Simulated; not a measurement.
The system is TiS2.

```
Ti S
1.0
     3.41200    0.00000    0.00000
    -1.70600    2.95488    0.00000
     0.00000    0.00000    5.69500
Ti S
1 2
Direct
  0.00000 0.00000 0.00000
  0.66667 0.33333 0.75000
  0.33333 0.66667 0.25000
```

```yaml
Program: an electronic-structure code
Task: relaxation of cell and atoms
Functional: PBEsol
Potentials_or_basis: built-in PAW accurate
Cutoff: 910 eV
Density_cutoff: 3640 eV
k_mesh: 9 × 9 × 5
Occupations: methfessel-paxton, width 0.1 eV
Spin: no spin polarisation
Hubbard_terms: Ti d U = 4.5 eV
```

At the start: pressure 2.2 GPa; volume 19.14 Å³/atom.

Problem. Where does the relaxation end?

Solution. Over 13 steps the energy falls by 7.1 meV/atom and the volume is 20.17 Å³/atom (+5.4 %); space group P-3m1 (No. 164, to 0.05 Å).

Step by step:
```
step  energy change (eV)  largest force (eV/Å)  pressure (GPa)  volume (Å³)
   1              0.0000                0.0065            2.18        57.42
   2             -0.0034                0.0254            1.84        57.63
   3             -0.0155                0.1913           -0.20        59.12
   4             -0.0170                0.1774           -0.33        59.34
   5             -0.0199                0.0699           -0.25        59.77
   6             -0.0203                0.0226           -0.03        59.73
   7             -0.0203                0.0083            0.07        59.69
   8             -0.0203                0.0032            0.11        59.68
   9             -0.0204                0.0080            0.21        59.68
  10             -0.0206                0.0186            0.28        59.76
  11             -0.0209                0.0238            0.28        60.01
  12             -0.0211                0.0158            0.16        60.33
  13             -0.0212                0.0045            0.04        60.51
```

Final structure:
```
Ti S
1.0
     3.47689    0.00000    0.00000
    -1.73845    3.01108    0.00000
     0.00000    0.00000    5.77978
Ti S
1 2
Direct
  0.00000 0.00000 0.00000
  0.66667 0.33333 0.75749
  0.33333 0.66667 0.24251
```

Caveat: this functional lacks dispersion, which binds the layers, so the pressure and a relaxed spacing across them are unreliable.

Cost: the PBEsol+U cell relaxation behind this (3 atoms in its input) took 39 s (wall time) on 2 threads of AMD EPYC 9R45 (Zen 5). The host was shared, so the time is rough. The program was a development build.
